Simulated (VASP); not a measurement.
# MoSe2: equation of state with PBE

Slab: MoSe2, a slab with vacuum.

```
CELL_PARAMETERS angstrom
3.32036 0.00000 0.00000
-1.66018 2.87552 0.00000
0.00000 0.00000 17.59125
ATOMIC_POSITIONS crystal
Mo 0.00000 0.00000 0.00000
Se 0.33333 0.66667 0.90599
Se 0.33333 0.66667 0.09401
```

| Quantity | Value |
| --- | --- |
| Program | VASP 6.6.1 |
| Task | equation of state |
| Functional | PBE |
| Potentials or basis | VASP PAW PBE potentials, release 64 (Mo_sv, Se) |
| Cutoff | 520 eV |
| k mesh | 9 × 9 × 2 |
| Occupations | fermi-dirac, width 0.05 eV |
| Spin | no spin polarisation |
| Further INCAR settings | ALGO = Normal; EDIFF = 1e-07; NBANDS = 20 |

| Item | Value |
| --- | --- |
| Equilibrium volume | 56.64 Å³/atom |
| Bulk modulus at fixed shape and positions | 44 GPa |
| Pressure derivative of the bulk modulus | 4.5 |

Energy against volume, from the lowest point:
```tsv
volume (Å³/atom)	energy (meV/atom)
52.627	43.75
53.746	21.65
54.866	7.52
55.986	0.55
57.106	0.00
58.225	5.20
59.345	15.57
```

All runs of the series together: 24 min on 1 thread of Intel(R) Xeon(R) Platinum 8375C CPU @ 2.90GHz (Ice Lake), on a shared host.

Caveat: the cell was scaled at fixed shape and fractional positions, which overstates the stiffness of a crystal with free parameters, most of all of layers and chains.
